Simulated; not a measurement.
The system is NaBi.

```
Bi Na
1.0
     3.40520    0.00000    0.00000
     0.00000    3.40520    0.00000
     0.00000    0.00000    4.86714
Bi Na
1 1
Direct
  0.00000 0.00000 0.00000
  0.50000 0.50000 0.50000
```

The cell is a database's computed one.

```yaml
Program: an electronic-structure code
Task: relaxation of cell and atoms
Functional: BLYP
Dispersion: D3(BJ)
Potentials_or_basis: all-electron LAPW, scalar-relativistic
Basis_error_allowed: 0.001 eV/atom
k_mesh: 8 × 8 × 6
Occupations: fermi-dirac, width 0.05 eV
Spin: no spin polarisation
```

At the start: volume 28.22 Å³/atom.

**Question.** Where does the relaxation end?

**Answer.** Over 5 steps the energy falls by 19.1 meV/atom and the volume is 26.12 Å³/atom (-7.4 %); space group P4/mmm (No. 123, to 0.05 Å).

The path:
| step | energy change (eV) | largest force (eV/Å) | volume (Å³) |
| --- | --- | --- | --- |
| 1 | 0.0000 | 0.0000 | 56.44 |
| 2 | -0.0323 | 0.0000 | 53.54 |
| 3 | -0.0380 | 0.0000 | 51.95 |
| 4 | -0.0382 | 0.0000 | 52.24 |
| 5 | -0.0382 | 0.0000 | 52.24 |

Final structure:
```xyz
2
Lattice="3.3698 0.0000 0.0000 0.0000 3.3698 0.0000 0.0000 0.0000 4.6005" Properties=species:S:1:pos:R:3 pbc="T T T"
Bi    0.0000    0.0000    0.0000
Na    1.6849    1.6849    2.3002
```

Time and hardware: the BLYP+D3(BJ) cell relaxation behind this (2 atoms in its input) needed 88 s on one thread of Intel Xeon at 2.5 GHz (Skylake/Cascade Lake), with a peak memory of 0.4 GiB. The command was `dft run input.yaml --threads 1 --pin off --max-ram 3072MiB --backend cpu --events-out ev --progress --plain --runs-dir out`. The host was shared, so the time is rough. The program was a development build.
